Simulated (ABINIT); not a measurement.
Sn2Ir:

```
CELL_PARAMETERS angstrom
0.00000 3.16900 3.16900
3.16900 0.00000 3.16900
3.16900 3.16900 0.00000
ATOMIC_POSITIONS crystal
Ir 0.00000 0.00000 0.00000
Sn 0.75000 0.75000 0.75000
Sn 0.25000 0.25000 0.25000
```

Base run:

| Item | Value |
| --- | --- |
| Program | ABINIT 10.8.3 (patched build) |
| Functional | SCAN |
| Potentials or basis | JTH PAW PBE v2.0 |
| Cutoff | 707 eV |
| k mesh | 7 × 7 × 7 |
| Occupations | fermi-dirac, width 0.05 eV |
| Spin | no spin polarisation |

Its results: band gap on the k mesh none (metal or under the smearing width); pressure -1.9 GPa.

Problem. The run is repeated on the same cell with these changes: functional from SCAN to PBEsol. What comes out?

Solution. Band gap on the k mesh none (metal or under the smearing width); pressure -0.1 GPa.

Caveats: the PAW data sets were made with another functional, which shifts forces and pressure a little; spin-orbit coupling is left out, which moves the levels of the heavy elements.

Wall-clock times with 3 atoms in the input: PBEsol band structure, 4.5 min; SCAN band structure, 12 min. They ran on one thread of Arm Neoverse V2. Launch command: `abinit run.abi > log 2>&1`. This isn't a like-for-like benchmark. The hosts were shared with other jobs, which can slow a run.
